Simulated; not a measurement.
# Two-dimensional strain map in TiH₂

These are results of DFT r2SCAN, scalar-relativistic, plane waves, PAW, not measurements. Settings: plane waves to 500 eV, k-mesh 18×18×18 (Γ-centred), Gaussian smearing 0.15 eV. No spin polarisation. Energies are free energies at this smearing, counted from the undisturbed cell; pressure is positive in compression.

Zero of the scan (as given, not relaxed at this level; it stands at -2.6 GPa, and it needn't be the usual structure):

```
Ti H
1.0
     0.00000    2.21580    2.21580
     2.21580    0.00000    2.21580
     2.21580    2.21580    0.00000
Ti H
1 2
Direct
  0.00000 0.00000 0.00000
  0.25000 0.25000 0.25000
  0.75000 0.75000 0.75000
```

The cell is strained by p along both x and y and by q along z, fractional coordinates fixed. Points are written (p, q).

Energy above the undisturbed cell in meV/atom (a dash: not computed):

```csv
p \ q,-0.030,0.000,0.030
-0.030,17.6,4.4,?
0.000,-1.2,0.0,5.7
0.030,?,17.2,–
```

Q: Fill in the withheld energies.

A: (-0.030, 0.030): -2.2; (0.030, -0.030): 4.7.

Time and hardware: 8 of the runs behind this (r2SCAN single point; inputs of 3 atoms) took 6.2 to 19 s of wall time each (median 15 s), on one thread (processor not recorded). Launch command: `dft run input.yaml --threads 1 --pin off --max-ram 1228MiB --backend cpu --events-out ev --progress --plain --runs-dir out`. The program was a development build.
